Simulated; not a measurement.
A plane-wave DFT run (scalar-relativistic PAW potentials unless the input names others): input and command.

```yaml
crystal:
  lattice:
    - [1.75869976, 0.0, 0.0]
    - [-0.87934988, 1.52307867, 0.0]
    - [0.0, 0.0, 5.3950855]
  atoms:
    - { symbol: B, position: [0.33333333, 0.66666667, 0.25] }
    - { symbol: B, position: [0.66666667, 0.33333333, 0.75] }
    - { symbol: "N", position: [0.33333333, 0.66666667, 0.75] }
    - { symbol: "N", position: [0.66666667, 0.33333333, 0.25] }
basis:
  ecutwfc: 500
kpoints:
  mp_grid: { grid: [12, 12, 4] }
hamiltonian:
  xc: r2scan
scf:
  occupations: { method: gaussian, width: 0.02 }
  max_iter: 80
output:
  forces: true
  eigenvalues: true
  stress: true
relax:
  adjacent_minimum: "off"
  f_tol: 0.01
  max_steps: 80
  cell: { stress_tol: 0.05 }
```

```bash
dft run input.yaml --threads 1 --pin off --max-ram 3072MiB --backend cpu --events-out ev --progress --plain --runs-dir out
```

Abridged log:
```
The last accepted step is kept in <dir> (removed where the run ends without a failure and the disk answers)
Pseudopotentials: kind: paw
Pseudopotential: B, paw, valence charge 3, recommended cutoff 500 eV (meta_gga)
Pseudopotential: N, paw, valence charge 5, recommended cutoff 500 eV (meta_gga)
Functional definition: r2SCAN
Crystal: 4 atoms, lattice volume = 14.451 Å³
Basis set: ecut = 500 eV, 361 PW (Γ), exchange–correlation on 60×60×160 points (64 copies of the dense FFT grid, shifted against one another)
Bands: 12, of which v1, the nominal top of the filled ones, is band 8 counted from 1 (7 counted from 0)
Symmetry: 24 space group operations
Space group: P63/mmc (ITA 194), of the structure as read, at distance tolerance 2.4e-5 Å
k-points: 57 of 576
Initial density: superposition of atomic densities (neutral atoms: chi_scale 0, normalization atom), corrected by the library's trained network
Initial wavefunctions: pseudopotential atomic-orbital guess
Functional: x = r2scan, c = r2scan; τ floored in thin density (d = 2e-4 eV/Å³)
SCF iter   1: F=—  HF=-1036.340811 eV  |F-HF|=—  |Δ(HF+E_count)|=         —  Δρ=1.01e-1  dr2=4.97e-1  dr2_τ=7.23e0  ethr=1.77e-3  ⟨swp⟩=6.5  Hψ=4801  notcnv=0
SCF iter   2: F=—  HF=-1036.524430 eV  |F-HF|=—  |Δ(HF+E_count)|=   1.84e-1  Δρ=3.81e-2  dr2=4.15e-2  dr2_τ=2.38e-2  ethr=1.77e-3  ⟨swp⟩=2.1  Hψ=1824  notcnv=0
SCF iter   3: F=—  HF=-1036.578913 eV  |F-HF|=—  |Δ(HF+E_count)|=   5.45e-2  Δρ=1.06e-2  dr2=3.00e-3  dr2_τ=4.75e-4  ethr=2.60e-4  ⟨swp⟩=2.8  Hψ=1279  notcnv=0
SCF iter   4: F=—  HF=-1036.583540 eV  |F-HF|=—  |Δ(HF+E_count)|=   4.63e-3  Δρ=6.14e-4  dr2=1.20e-5  dr2_τ=4.94e-6  ethr=1.87e-5  ⟨swp⟩=2.2  Hψ=1265  notcnv=0
SCF iter   5: F=—  HF=-1036.583562 eV  |F-HF|=—  |Δ(HF+E_count)|=   2.19e-5  Δρ=1.28e-4  dr2=8.06e-7  dr2_τ=1.41e-7  ethr=7.51e-8  ⟨swp⟩=2.2  Hψ=1130  notcnv=0
SCF iter   6: F=-1036.583562 eV  HF=-1036.583562 eV  |F-HF|=3.86e-9  |Δ(HF+E_count)|=   1.90e-7  Δρ=1.04e-5  dr2=9.59e-9  dr2_τ=2.55e-9  ethr=6.25e-10  ⟨swp⟩=6.9  Hψ=3631  notcnv=0
SCF 1 converged in 6 iterations: F = -1036.583562 eV  dr2 = 9.59e-9
relax step   1: F+E_penalty+E_count = -1036.58356235 eV  Δ(F+E_penalty+E_count) = +0.000e0 eV  max|allowed force component| = 2.961e-16 eV/Å  Δτ_max = 0.0000 Å  P = +1357.648 GPa  Ω = 14.451 Å³  (6 SCF iters, dr2 threshold 1.00e-7 eV, accepted)
Crystal: 4 atoms, lattice volume = 15.910 Å³
Basis set: ecut = 500 eV, 421 PW (Γ), exchange–correlation on 60×60×160 points (64 copies of the dense FFT grid, shifted against one another)
Initial density: handed on by an earlier stage of this run
Initial wavefunctions: those handed on with the density
SCF iter   1: F=—  HF=-1052.408035 eV  |F-HF|=—  |Δ(HF+E_count)|=         —  Δρ=9.51e-2  dr2=1.19e0  dr2_τ=7.33e-1  ethr=3.10e-3  ⟨swp⟩=6.2  Hψ=4173  notcnv=0
SCF iter   2: F=—  HF=-1052.041124 eV  |F-HF|=—  |Δ(HF+E_count)|=   3.67e-1  Δρ=2.17e-2  dr2=4.29e-2  dr2_τ=1.85e-2  ethr=3.10e-3  ⟨swp⟩=3.2  Hψ=1828  notcnv=0
   ...
SCF iter   3: F=—  HF=-1088.248896 eV  |F-HF|=—  |Δ(HF+E_count)|=   7.93e-7  Δρ=3.50e-5  dr2=3.80e-7  dr2_τ=7.59e-8  ethr=2.29e-8  ⟨swp⟩=2.6  Hψ=1182  notcnv=0
SCF iter   4: F=—  HF=-1088.248898 eV  |F-HF|=—  |Δ(HF+E_count)|=   1.21e-6  Δρ=9.74e-6  dr2=1.71e-8  dr2_τ=2.64e-9  ethr=2.38e-9  ⟨swp⟩=2.0  Hψ=1086  notcnv=0
SCF iter   5: F=—  HF=-1088.248898 eV  |F-HF|=—  |Δ(HF+E_count)|=   1.26e-8  Δρ=1.78e-6  dr2=7.32e-10  dr2_τ=6.02e-11  ethr=1.07e-10  ⟨swp⟩=2.1  Hψ=1101  notcnv=0
SCF iter   6: F=-1088.248898 eV  HF=-1088.248898 eV  |F-HF|=1.02e-11  |Δ(HF+E_count)|=   1.04e-9  Δρ=2.00e-7  dr2=8.36e-12  dr2_τ=5.42e-13  ethr=1.00e-12  ⟨swp⟩=3.1  Hψ=3035  notcnv=0
SCF 21 converged in 6 iterations: F = -1088.248898 eV  dr2 = 8.36e-12
relax step  21: F+E_penalty+E_count = -1088.24889761 eV  Δ(F+E_penalty+E_count) = +1.556e-5 eV  max|allowed force component| = 2.972e-16 eV/Å  Δτ_max = 0.0000 Å  P = +0.000 GPa  Ω = 37.277 Å³  energy of the carried Pulay correction = -3.476e-4 eV  (6 SCF iters, accepted)
Basis set: ecut = 500 eV, 979 PW (Γ), exchange–correlation on 80×80×216 points (64 copies of the dense FFT grid, shifted against one another)
SCF iter   1: F=—  HF=-1088.249235 eV  |F-HF|=—  |Δ(HF+E_count)|=         —  Δρ=7.64e-5  dr2=1.24e-7  dr2_τ=3.28e-7  ethr=9.92e-9  ⟨swp⟩=3.8  Hψ=6582  notcnv=0
SCF iter   2: F=—  HF=-1088.249251 eV  |F-HF|=—  |Δ(HF+E_count)|=   1.62e-5  Δρ=3.82e-5  dr2=3.09e-8  dr2_τ=2.15e-7  ethr=7.75e-10  ⟨swp⟩=2.1  Hψ=1112  notcnv=0
SCF iter   3: F=—  HF=-1088.249253 eV  |F-HF|=—  |Δ(HF+E_count)|=   2.64e-6  Δρ=2.65e-6  dr2=1.87e-9  dr2_τ=4.99e-10  ethr=1.93e-10  ⟨swp⟩=2.0  Hψ=1140  notcnv=0
SCF iter   4: F=-1088.249253 eV  HF=-1088.249253 eV  |F-HF|=2.72e-10  |Δ(HF+E_count)|=   1.93e-9  Δρ=6.62e-7  dr2=3.40e-11  dr2_τ=2.45e-11  ethr=1.00e-12  ⟨swp⟩=3.7  Hψ=3105  notcnv=0
SCF 22 converged in 4 iterations: F = -1088.249253 eV  dr2 = 3.40e-11
SCF converged after 4 iterations
Free energy (F): -1088.249253 eV
Harris-Foulkes:  -1088.249253 eV  (|F-HF|=2.72e-10)
Internal energy: -1088.249253 eV  (E = F + TS)
E sigma→0 (E₀):  -1088.249253 eV
Fermi energy:    6.571695 eV
--- Forces (eV/Å), atoms counted from 1 ---
  atom   1  B      0.00000000     0.00000000     0.00000000
  atom   2  B      0.00000000     0.00000000     0.00000000
  atom   3  N      0.00000000     0.00000000     0.00000000
  atom   4  N      0.00000000     0.00000000     0.00000000
--- Stress (GPa, compression-positive) ---
       -0.016736       0.000000       0.000000
        0.000000      -0.016736       0.000000
        0.000000       0.000000       0.013145
  P = ⅓ Tr σ = -0.0068 GPa (-0.068 kbar)
--- Relaxed structure (19 steps of the walk, 18 accepted, 3 SCFs on fresh bases) ---
  F+E_penalty+E_count = -1088.24925343 eV   max|allowed force component| = 3.527e-16 eV/Å   (the final SCF, on the basis selected at the relaxed cell)
  cell:  # Å, volume = 37.2767 Å³
    - [2.50093245, 0.0, 0.0]
    - [-1.25046622, 2.16587103, 0.0]
    - [0.0, 0.0, 6.88181969]
  atoms:
    - { symbol: B, position: [0.33333333, 0.66666666, 0.25] }
    - { symbol: B, position: [0.66666666, 0.33333333, 0.75000000] }
    - { symbol: N, position: [0.33333333, 0.66666666, 0.75000000] }
    - { symbol: N, position: [0.66666666, 0.33333333, 0.25] }
```

One setting here is unusual or wrong in general: a lattice far too small (lattice vectors times 0.700). For this cell it did little harm to the result, because the relaxation undid it: the run converged in 125 SCF iterations over all its steps (reference: 34) with an energy at zero smearing within 0.01 meV/atom of the reference's, a relaxed volume of 9.32 Å³/atom, pressure -0.01 GPa, largest force 0.000 eV/Å, gap on the mesh 4.89 eV. A reference run of the cell with lattice vectors 2.5124 0.0000 0.0000; -1.2562 2.1758 0.0000; 0.0000 0.0000 7.7073 Å and the atoms in their places converged, and the end of its own relaxation has a relaxed volume of 9.31 Å³/atom, pressure 0.00 GPa, largest force 0.000 eV/Å, gap on the mesh 4.89 eV.

Time: 36 s on 1 thread of Intel(R) Xeon(R) 6975P-C (Granite Rapids), on a shared host, peak memory 0.48 GiB.